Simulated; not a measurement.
# An inverse problem

Cell vectors (Å):

```
 2.1641  1.2494  7.3454
-2.1641  1.2494  7.3454
 0.0000 -2.4988  7.3454
```

```
atom       a       b       c
  Ca  0.2319  0.2319  0.2319
  Ca  0.7681  0.7681  0.7681
  As  0.5000  0.5000  0.5000
   X  0.0000  0.0000  0.0000
```

Level of theory: PBEsol, all-electron LAPW, scalar-relativistic. k mesh 6×6×6, fixed occupations.

Harmonic phonons of a crystal by Kohn-Sham DFT at the given cell, standard atomic masses, acoustic sum rule imposed; negative wavenumbers are unstable modes.

```tsv
point	q a (r.l.u.)	q b (r.l.u.)	q c (r.l.u.)	branch	phonon wavenumber (cm⁻¹)
Gamma	0	0	0	4	62.1
Gamma	0	0	0	6	95.3
Gamma	0	0	0	7	158.5
Gamma	0	0	0	9	182.8
Gamma	0	0	0	10	192.6
Gamma	0	0	0	12	231.2
```

**Question.** All X atoms are one element. Which one was computed?

**Answer.** I; the crystal is Ca2AsI (R-3m).

Keep in mind: zone-boundary modes aren't tested; no LO-TO term at the zone centre.

Timing: the PBEsol phonon run behind this took 1.7 min of wall time on one thread of AMD EPYC 9R45 (Zen 5), with a peak memory of 0.65 GiB. The host was shared with other jobs. The program was a development build.
